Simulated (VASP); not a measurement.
# CaMg2Bi2 (P-3m1) in VASP: settings compared

The runs below take CaMg2Bi2 through relaxation of cell and atoms, with PBE, LDA.

Program: VASP 6.6.1. These are calculated values, not measurements. Logs are shortened: lines on timing, memory, paths and dates and some standing lists are left out, and cuts for length are marked.

### 1 Starting point

It takes space group P-3m1 (No. 164, trigonal). Conventional cell: a = 4.800 Å, b = 4.800 Å, c = 7.716 Å, α = 90.00°, β = 90.00°, γ = 120.00°. Ca (site symmetry -3m) has 6 Bi at 3.33 Å as nearest neighbours. Mg (site symmetry 3m) is surrounded by 4 Bi at 2.96 to 3.01 Å. Bi (site symmetry 3m) is surrounded by 4 Mg at 2.96 to 3.01 Å and 3 Ca at 3.33 Å.

### 2 Relaxation of cell and atoms, PBE

Input file INCAR:

```
PREC = Accurate
ENCUT = 300
EDIFF = 1E-7
ISMEAR = 0
SIGMA = 0.03
LREAL = F
LASPH = T
NELM = 80
ALGO = Normal
ISIF = 3
LWAVE = F
LCHARG = F
GGA = PE
IBRION = 2
NSW = 90
EDIFFG = -0.005
```

Input file KPOINTS:

```
Automatic mesh
0
Gamma
  5 5 2
```

Input file POSCAR:

```
CaMg2Bi2                                
1.0
    4.8003864463     -0.0000000000      0.0000000000
   -2.4001932231      4.1572566105     -0.0000000000
    0.0000000000      0.0000000000      7.7160440098
  Ca              Mg              Bi            
     1     2     2
Direct
     0.0000000000000000    0.0000000000000000    0.0000000000000000
     0.3333333332999970    0.6666666667000030    0.6280300403939920
     0.6666666667000030    0.3333333332999970    0.3719699596060080
     0.3333333332999970    0.6666666667000030    0.2385702399948790
     0.6666666667000030    0.3333333332999970    0.7614297600051210
```

Potentials or basis: VASP PAW PBE potentials, release 64 (Ca_pv, Mg, Bi).

Command:

```
> cat potpaw_PBE.64/Ca_pv/POTCAR potpaw_PBE.64/Mg/POTCAR potpaw_PBE.64/Bi/POTCAR > POTCAR
> mpirun -np 1 vasp_std > vasp.out
```

OUTCAR:

```text
PREC = Accurate
   ENCUT = 300
   EDIFF = 1E-7
   ISMEAR = 0
   LREAL = F
   LASPH = T
   NELM = 80
   ISIF = 3
   GGA = PE
   IBRION = 2
   NSW = 90
   EDIFFG = -0.005

 ion  position               nearest neighbor table
   1  0.000  0.000  0.000-   4 3.33   5 3.33   4 3.33   5 3.33   5 3.33   4 3.33
   2  0.333  0.667  0.628-   5 2.96   5 2.96   5 2.96   4 3.01   3 3.40   3 3.40   3 3.40
   3  0.667  0.333  0.372-   4 2.96   4 2.96   4 2.96   5 3.01   2 3.40   2 3.40   2 3.40
   4  0.333  0.667  0.239-   3 2.96   3 2.96   3 2.96   2 3.01   1 3.33   1 3.33   1 3.33
   5  0.667  0.333  0.761-   2 2.96   2 2.96   2 2.96   3 3.01   1 3.33   1 3.33   1 3.33

  LATTYP: Found a hexagonal cell.
 ALAT       =     4.8003864463
 C/A-ratio  =     1.6073797591

  Lattice vectors:

 A1 = (   4.8003864463,   0.0000000000,   0.0000000000)
 A2 = (  -2.4001932231,   4.1572566105,   0.0000000000)
 A3 = (   0.0000000000,   0.0000000000,   7.7160440098)

Analysis of symmetry for initial positions (statically):
=====================================================================
 Subroutine PRICEL returns:
 Original cell was already a primitive cell.

 Routine SETGRP: Setting up the symmetry group for a
 hexagonal supercell.

 Subroutine GETGRP returns: Found 12 space group operations
 (whereof 12 operations were pure point group operations)
 out of a pool of 24 trial point group operations.

The static configuration has the point symmetry D_3d.

Analysis of symmetry for dynamics (positions and initial velocities):
=====================================================================
 Subroutine PRICEL returns:
 Original cell was already a primitive cell.

 Routine SETGRP: Setting up the symmetry group for a
 hexagonal supercell.

 Subroutine GETGRP returns: Found 12 space group operations
 (whereof 12 operations were pure point group operations)
 out of a pool of 24 trial point group operations.

The dynamic configuration has the point symmetry D_3d.

 Subroutine INISYM returns: Found 12 space group operations
 (whereof 12 operations are pure point group operations),
 and found     1 'primitive' translations

----------------------------------------------------------------------------------------

                                     Primitive cell

  volume of cell :     153.9848

  direct lattice vectors                    reciprocal lattice vectors
     4.800386446  0.000000000  0.000000000     0.208316562  0.120271623  0.000000000
    -2.400193223  4.157256611  0.000000000     0.000000000  0.240543246  0.000000000
     0.000000000  0.000000000  7.716044010     0.000000000  0.000000000  0.129600090

  length of vectors
     4.800386446  4.800386446  7.716044010     0.240543246  0.240543246  0.129600090

  position of ions in fractional coordinates (direct lattice)
     0.000000000  0.000000000  0.000000000
     0.333333333  0.666666667  0.628030040
     0.666666667  0.333333333  0.371969960
     0.333333333  0.666666667  0.238570240
     0.666666667  0.333333333  0.761429760

  ion indices of the primitive-cell ions
   primitive index   ion index
                 1           1
                 2           2
                 3           3
                 4           4
                 5           5

----------------------------------------------------------------------------------------

 KPOINTS: Automatic mesh

Automatic generation of k-mesh.
 Grid dimensions read from file:
 generate k-points for:    5    5    2

 Generating k-lattice:

  Cartesian coordinates                     Fractional coordinates (reciprocal lattice)
     0.041663312  0.024054325  0.000000000     0.200000000  0.000000000  0.000000000
     0.000000000  0.048108649  0.000000000     0.000000000  0.200000000  0.000000000
     0.000000000  0.000000000  0.064800045     0.000000000  0.000000000  0.500000000

  Length of vectors
     0.048108649  0.048108649  0.064800045

  Shift w.r.t. Gamma in fractional coordinates (k-lattice)
     0.000000000  0.000000000  0.000000000

 Subroutine IBZKPT returns following result:
 ===========================================

 Found     10 irreducible k-points:

 Following reciprocal coordinates:
            Coordinates               Weight
  0.000000  0.000000  0.000000      1.000000
  0.200000  0.000000  0.000000      6.000000
  0.400000 -0.000000  0.000000      6.000000
  0.200000  0.200000  0.000000      6.000000
  0.400000  0.200000  0.000000      6.000000
  0.000000  0.000000  0.500000      1.000000
  0.200000  0.000000  0.500000      6.000000
  0.400000 -0.000000  0.500000      6.000000
  0.200000  0.200000  0.500000      6.000000
  0.400000  0.200000  0.500000      6.000000
   k-points           NKPTS =     10   k-points in BZ     NKDIM =     10   number of bands    NBANDS=     15
   number of dos      NEDOS =    301   number of ions     NIONS =      5
   total plane-waves  NPLWV =  37632
   dimension x,y,z NGX =    28 NGY =   28 NGZ =   48
   dimension x,y,z NGXF=    56 NGYF=   56 NGZF=   96
   ions per type =               1   2   2
   NGX,Y,Z   is equivalent  to a cutoff of   9.70,  9.70, 10.34 a.u.
   NGXF,Y,Z  is equivalent  to a cutoff of  19.39, 19.39, 20.68 a.u.
 SYSTEM =  unknown system
   PREC   = accura    normal or accurate (medium, high low for compatibility)
   ISTART =      0    job   : 0-new  1-cont  2-samecut
   ICHARG =      2    charge: 1-file 2-atom 10-const
   ISPIN  =      1    spin polarized calculation?
   LNONCOLLINEAR =      F non collinear calculations
   LSORBIT =      F    spin-orbit coupling
   LASPH  =      T    aspherical Exc in radial PAW
   ENCUT  =  300.0 eV  22.05 Ry    4.70 a.u.   6.78  6.78 10.90*2*pi/ulx,y,z
   NELM   =     80;   NELMIN=  2; NELMDL= -5     # of ELM steps
   EDIFF  = 0.1E-06   stopping-criterion for ELM
   LREAL  =      F    real-space projection
   EDIFFG = -.5E-02   stopping-criterion for IOM
   NSW    =     90    number of steps for IOM
   IBRION =      2    ionic relax: 0-MD 1-quasi-New 2-CG
   NFREE  =      1    steps in history (QN), initial steepest desc. (CG)
   ISIF   =      3    stress and relaxation
   ISYM   =      2    0-nonsym 1-usesym 2-fastsym
   POTIM  = 0.5000    time-step for ionic-motion
   TEBEG  =    0.0;   TEEND  =   0.0 temperature during run
   PSTRESS=    0.0 pullay stress
   NELECT =      22.0000    total number of electrons
   NUPDOWN=      -1.0000    fix difference up-down
   EMIN   =  10.00;   EMAX   =-10.00  energy-range for DOS
   EFERMI =   0.00;   METHOD = LEGACY
   ISMEAR =     0;   SIGMA  =   0.03  broadening in eV -4-tet -1-fermi 0-gaus
   EFERMI_NEDOS =   21; number of points for ismear=-14 and -15
   IALGO  =     38    algorithm
   IMIX   =      4    mixing-type and parameters
     AMIX     =   0.40;   BMIX     =  1.00
     AMIX_MAG =   1.60;   BMIX_MAG =  1.00
  volume/ion in A,a.u.               =      30.80       207.83
  Fermi-wavevector in a.u.,A,eV,Ry     =   0.855835  1.617293  9.965625  0.732453
  Thomas-Fermi vector in A             =   1.972644
   LORBIT       =      0    0 simple, 1 ext, 2 COOP (PROOUT), +10 PAW based schemes
   GGA     = PE    functional components
   LHFCALC =     F    Hartree Fock is set to
   AEXX    =    0.0000 exact exchange contribution
   IVDW    =     0    specifies the selected vdW correction
   LEPSILON=     F    determine dielectric tensor
   LRPA    =     F    only Hartree local field effects (RPA)
 conjugate gradient relaxation of ions
 non-spin polarized calculation
 Gauss-broadening in eV      SIGMA  =   0.03
  energy-cutoff  :      300.00
  volume of cell :      153.98
 maximum number of plane-waves:      1828
 NGX is ok and might be reduce to    28
   NGX = 13   NGY = 13   NGZ = 21

--------------------------------------- Ionic step        1  -------------------------------------------

 number of electron      22.0000000 magnetization

 Free energy of the ion-electron system (eV)
  ---------------------------------------------------
  ext. energy  EPLUGINS =         0.00000000
  ---------------------------------------------------
  free energy    TOTEN  =       -15.35192757 eV

  energy without entropy =      -15.35192757  energy(sigma->0) =      -15.35192757

------------------------ aborting loop because EDIFF is reached ----------------------------------------

  FORCE on cell =-STRESS in cart. coord.  units (eV):
  Direction    XX          YY          ZZ          XY          YZ          ZX
  --------------------------------------------------------------------------------------
  -------------------------------------------------------------------------------------
  Total       -0.0257899     -0.0257899      0.0278050     -0.0000000     -0.0000000     -0.0000000
  in kB       -0.2683381     -0.2683381      0.2893049     -0.0000000     -0.0000000     -0.0000000
  external PRESSURE =      -0.0824571 kB  Pullay stress =       0.0000000 kB
[... 219 lines left out ...]
  energy  without entropy=      -15.3519644884  energy(sigma->0) =      -15.35196449

--------------------------------------- Ionic step        7  -------------------------------------------

 number of electron      22.0000000 magnetization

 Free energy of the ion-electron system (eV)
  ---------------------------------------------------
  ext. energy  EPLUGINS =         0.00000000
  ---------------------------------------------------
  free energy    TOTEN  =       -15.35197020 eV

  energy without entropy =      -15.35197020  energy(sigma->0) =      -15.35197020

 E-fermi :   3.8572     XC(G=0):  -8.6396

 val. band max:        3.6914356391   @ k =   0.0000   0.0000   0.0000
 cond. band min:       4.0908774528   @ k =   0.0000   0.0000   0.0000
 fundamental gap:      0.3994418136
 Fermi energy:         3.8572200331

 k-point     1 :       0.0000    0.0000    0.0000
  band No.  band energies     occupation
      1     -19.0366      2.00000
      2     -19.0132      2.00000
      3     -19.0132      2.00000
      4      -7.2775      2.00000
      5      -6.6094      2.00000
      6      -0.5513      2.00000
      7       2.4952      2.00000
      8       2.4952      2.00000
      9       3.5921      2.00000
     10       3.5921      2.00000
     11       3.6914      2.00000
     12       4.0909      0.00000
     13       4.4819      0.00000
     14       5.8024      0.00000
     15       5.9719      0.00000
[... 192 lines left out ...]
  FREE ENERGIE OF THE ION-ELECTRON SYSTEM (eV)
  ---------------------------------------------------
  free  energy   TOTEN  =       -15.3519702000 eV

  energy  without entropy=      -15.3519702000  energy(sigma->0) =      -15.35197020

 reached required accuracy - stopping structural energy minimisation
```

Wall time 41 s (1 thread of Intel Xeon Platinum 8488C (Sapphire Rapids), shared host); peak memory 0.19 GiB.

Results:

- Free energy: -15.3520 eV
- Relaxed volume: 30.80 Å³/atom
- Relaxed cell: a = 4.798 Å, b = 4.798 Å, c = 7.724 Å, α = 90.00°, β = 90.00°, γ = 120.00°
- Space group after relaxing (to 0.05 Å): P-3m1 (No. 164)
- Energy gained by relaxing: 0.0 meV/atom
- Ionic steps: 7
- Pressure after relaxing: 0.0 GPa
- Largest force after relaxing: 0.003 eV/Å
- Band gap on the k mesh: 0.40 eV, direct

Forces in eV/Å, atoms in the order of the input:
```
Ca   0.000  0.000  0.000
Mg   0.000  0.000 -0.003
Mg   0.000  0.000  0.003
Bi   0.000  0.000  0.002
Bi   0.000  0.000 -0.002
```

Final structure:
```
Ca Mg Bi
1.0
     4.79825    0.00000    0.00000
    -2.39913    4.15541    0.00000
     0.00000    0.00000    7.72397
Ca Mg Bi
1 2 2
Direct
  0.00000 0.00000 0.00000
  0.33333 0.66667 0.62774
  0.66667 0.33333 0.37226
  0.33333 0.66667 0.23851
  0.66667 0.33333 0.76149
```

Caveat: spin-orbit coupling is left out, which as a rule narrows the gap of such compounds by several tenths of an eV; an odd mesh through Γ misses points on the zone boundary, where band edges often lie.

### 3 Relaxation of cell and atoms, LDA

This run uses another cell than the first one, of 29.76 Å³/atom, 0.966 times its volume.

Input file INCAR:

```
SYSTEM = CaMg2Bi2
PREC     = Accurate       ! precision mode
ENCUT    = 600            ! plane-wave cutoff, eV
EDIFF    = 1E-6           ! SCF threshold, eV
ISMEAR   = 0              ! smearing method
SIGMA    = 0.03           ! smearing width, eV
LREAL    = .FALSE.        ! projectors in reciprocal space
LASPH    = .TRUE.         ! aspherical terms in the spheres
NELM     = 80             ! most SCF steps
ALGO     = Normal         ! electronic algorithm
ISIF     = 3              ! what is computed and relaxed
LWAVE    = .FALSE.        ! write WAVECAR
LCHARG   = .FALSE.        ! write CHGCAR
GGA      = CA             ! functional
IBRION   = 2              ! ionic algorithm
NSW      = 90             ! ionic steps
EDIFFG   = -0.01          ! ionic threshold
```

Input file KPOINTS:

```
Automatic mesh
0
G
  9 9 4
  0 0 0
```

Input file POSCAR:

```
CaMg2Bi2
1.0
    4.7300000000      0.0000000000      0.0000000000
   -2.3650000000      4.0963001599      0.0000000000
    0.0000000000      0.0000000000      7.6800000000
Ca Mg Bi
1 2 2
Direct
    0.0000000000      0.0000000000      0.0000000000
    0.3333333333      0.6666666667      0.6299000000
    0.6666666667      0.3333333333      0.3701000000
    0.3333333333      0.6666666667      0.2422000000
    0.6666666667      0.3333333333      0.7578000000
```

Potentials or basis: VASP PAW LDA potentials, release 64 (Ca_sv, Mg, Bi_d).

Command:

```
> cat potpaw_LDA.64/Ca_sv/POTCAR potpaw_LDA.64/Mg/POTCAR potpaw_LDA.64/Bi_d/POTCAR > POTCAR
> mpirun -np 1 vasp_std > vasp.out
```

Wall time 13 min (1 thread of Intel Xeon Platinum 8259CL at 2.50GHz (Skylake/Cascade Lake), shared host); peak memory 0.41 GiB.

The run converged. Its results:

| Item | Value |
| --- | --- |
| Free energy | -18.2002 eV |
| Relaxed volume | 28.27 Å³/atom |
| Relaxed cell | a = 4.673 Å, b = 4.673 Å, c = 7.475 Å, α = 90.00°, β = 90.00°, γ = 120.00° |
| Space group after relaxing (to 0.05 Å) | P-3m1 (No. 164) |
| Energy gained by relaxing | 9.8 meV/atom |
| Ionic steps | 8 |
| Pressure after relaxing | 0.0 GPa |
| Largest force after relaxing | 0.007 eV/Å |
| Band gap on the k mesh | 0.60 eV, indirect (least direct gap 0.65 eV) |

Forces on the atoms (eV/Å):
```
Ca   0.000  0.000  0.000
Mg   0.000  0.000  0.007
Mg   0.000  0.000 -0.007
Bi   0.000  0.000 -0.002
Bi   0.000  0.000  0.002
```

Step by step:
```tsv
step	energy change (eV)	largest force (eV/Å)	pressure (GPa)	volume (Å³)
1	0.0000	0.0798	-1.82	148.80
2	-0.0412	0.1822	0.15	141.64
3	-0.0413	0.1771	0.03	141.97
4	-0.0445	0.1357	0.03	141.84
5	-0.0485	0.0475	0.00	141.54
6	-0.0490	0.0129	0.01	141.40
7	-0.0490	0.0128	-0.01	141.41
8	-0.0490	0.0066	0.01	141.36
```

Final structure:
```
CELL_PARAMETERS angstrom
4.67301 0.00000 0.00000
-2.33650 4.04694 0.00000
0.00000 0.00000 7.47476
ATOMIC_POSITIONS crystal
Ca 0.00000 0.00000 0.00000
Mg 0.33333 0.66667 0.63020
Mg 0.66667 0.33333 0.36980
Bi 0.33333 0.66667 0.23685
Bi 0.66667 0.33333 0.76315
```

Levels at points of the mesh, in eV from the valence-band top:
```tsv
k point	band 20	band 21	band 22	band 23	band 24	band 25
(0.00, 0.00, 0.00)	-0.16	-0.16	0.00	0.65	0.90	2.05
(0.00, 0.00, 0.50)	-1.11	-0.68	-0.68	1.02	1.67	2.06
```

Caveat: spin-orbit coupling is left out, which as a rule narrows the gap of such compounds by several tenths of an eV; an odd mesh through Γ misses points on the zone boundary, where band edges often lie.

### 4 Relaxation of cell and atoms, LDA

This run uses another cell than the first one, of 28.27 Å³/atom, 0.918 times its volume.

INCAR: that of step 3 with these lines changed.

```diff
@@ -3,3 +3,3 @@
 ENCUT    = 600            ! plane-wave cutoff, eV
-EDIFF    = 1E-6           ! SCF threshold, eV
+EDIFF    = 1E-7           ! SCF threshold, eV
 ISMEAR   = 0              ! smearing method
@@ -16,2 +16,2 @@
 NSW      = 90             ! ionic steps
-EDIFFG   = -0.01          ! ionic threshold
+EDIFFG   = -0.005         ! ionic threshold
```

KPOINTS is that of step 3.

Input file POSCAR:

```
CaMg2Bi2                                
1.0
    4.6730068317     -0.0000000000     -0.0000000000
   -2.3365034159      4.0469426283     -0.0000000000
    0.0000000000     -0.0000000000      7.4747642050
  Ca              Mg              Bi            
     1     2     2
Direct
     1.0000000000000000    0.0000000000000000    0.0000000000000000
     0.3333333332999970    0.6666666667000030    0.6302045944453588
     0.6666666667000030    0.3333333332999970    0.3697954055546412
     0.3333333332999970    0.6666666667000030    0.2368528435365635
     0.6666666667000030    0.3333333332999970    0.7631471564634364
```

Command:

```
> cat potpaw_LDA.64/Ca_sv/POTCAR potpaw_LDA.64/Mg/POTCAR potpaw_LDA.64/Bi_d/POTCAR > POTCAR
> mpirun -np 1 vasp_std > vasp.out
```

Wall time 5.1 min (1 thread of Intel Xeon Platinum 8259CL at 2.50GHz (Skylake/Cascade Lake), shared host); peak memory 0.39 GiB.

Results (log left out):

```
Free energy                            : -18.1997 eV
Relaxed volume                         : 28.29 Å³/atom
Relaxed cell                           : a = 4.675 Å, b = 4.675 Å, c = 7.472 Å, α = 90.00°, β = 90.00°, γ = 120.00°
Space group after relaxing (to 0.05 Å) : P-3m1 (No. 164)
Energy gained by relaxing              : 0.0 meV/atom
Ionic steps                            : 3
Pressure after relaxing                : 0.0 GPa
Largest force after relaxing           : 0.004 eV/Å
Band gap on the k mesh                 : 0.59 eV, indirect (least direct gap 0.65 eV)
```

Forces on the atoms (eV/Å):
```
Ca   0.000  0.000  0.000
Mg   0.000  0.000  0.004
Mg   0.000  0.000 -0.004
Bi   0.000  0.000 -0.001
Bi   0.000  0.000  0.001
```

Final structure:
```
CELL_PARAMETERS angstrom
4.67516 0.00000 0.00000
-2.33758 4.04880 0.00000
0.00000 0.00000 7.47229
ATOMIC_POSITIONS crystal
Ca 0.00000 0.00000 0.00000
Mg 0.33333 0.66667 0.63036
Mg 0.66667 0.33333 0.36964
Bi 0.33333 0.66667 0.23678
Bi 0.66667 0.33333 0.76322
```

Levels at points of the mesh, in eV from the valence-band top:
```csv
k point,band 19,band 20,band 21,band 22,band 23,band 24,band 25,band 26
"(0.00, 0.00, 0.00)",-1.41,-0.17,-0.17,0.00,0.65,0.89,2.05,2.21
"(0.00, 0.00, 0.50)",-1.12,-1.12,-0.69,-0.69,1.01,1.67,2.06,2.06
```

Caveat: spin-orbit coupling is left out, which as a rule narrows the gap of such compounds by several tenths of an eV; an odd mesh through Γ misses points on the zone boundary, where band edges often lie.
